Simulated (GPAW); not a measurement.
Set up this calculation in GPAW 26.7.0, as an ASE script.

```yaml
Task: relaxation of cell and atoms
Functional: BLYP
Dispersion: D3(BJ)
Potentials_or_basis: PAW data sets generated in the run's folder for this functional
Cutoff: 600 eV
Basis: pw
k_mesh: 9 × 9 × 4
Occupations: fermi-dirac, width 0.05 eV
Spin: no spin polarisation
Eigensolver: davidson
Maxiter: 150
Optimizer: LBFGS
Fmax: 0.02 eV/Å
Max_steps: 40
Convergence: density=1e-05 forces=0.0001
```

The structure of MoS2 lies in POSCAR:

```
MoS2
1.0
    3.2274645616      0.0000000000      0.0000000000
   -1.6137322808      2.7950663001      0.0000000000
    0.0000000000      0.0000000000      6.3124734200
Mo S
1 2
Direct
    0.0000000000      0.0000000000      0.5000000000
    0.6666666667      0.3333333333      0.7446806800
    0.3333333333      0.6666666667      0.2553193200
```

Measurements of this composition are mostly on another form, of space group No. 194.

One way to write it, as run:

run.py

```python
from ase.calculators.mixing import SumCalculator
from ase.filters import FrechetCellFilter
from ase.io import read, write
from ase.optimize import LBFGS
from dftd3.ase import DFTD3
from gpaw import GPAW, PW, setup_paths

setup_paths.insert(0, '.')

atoms = read('POSCAR')

calc = GPAW(mode=PW(600),
            xc='BLYP',
            kpts={'size': (9, 9, 4), 'gamma': True},
            occupations={'name': 'fermi-dirac', 'width': 0.05},
            nbands=25,
            convergence={'density': 1e-05, 'forces': 0.0001},
            eigensolver='davidson',
            maxiter=150,
            txt='gpaw.txt')
atoms.calc = SumCalculator([calc, DFTD3(method='blyp', damping='d3bj')])
opt = LBFGS(FrechetCellFilter(atoms), trajectory='relax.traj', logfile='-')
done = opt.run(fmax=0.02, steps=40)
calc.write('gs.gpw')
write('result.traj', atoms)
print('Converged:', done)
print('Cell:', atoms.cell.cellpar().round(4))
print('Volume:', round(atoms.get_volume(), 4))
print(atoms.get_scaled_positions().round(5))
```

Potentials or basis: PAW data sets generated in the run's folder for this functional, pw.

Run with:

```bash
$ gpaw-setup -f BLYP Mo S
$ OMP_NUM_THREADS=1 python run.py
```

It gave:

- Relaxed volume: 16.86 Å³/atom
- Relaxed cell: a = 3.231 Å, b = 3.231 Å, c = 5.596 Å, α = 90.00°, β = 90.00°, γ = 120.00°
- Space group after relaxing (to 0.05 Å): P-3m1 (No. 164)
- Energy gained by relaxing: 48.8 meV/atom
- Ionic steps: 13
- Pressure after relaxing: 0.0 GPa
- Largest force after relaxing: 0.007 eV/Å
- Band gap on the k mesh: none (metal or under the smearing width)
- Dispersion energy per atom: -0.998 eV

Caveat: the real-space grid changes only in steps as the cell moves.

Run time: 5.6 min on 1 thread of Arm Neoverse V2, with other jobs on the host, peak memory 0.35 GiB.
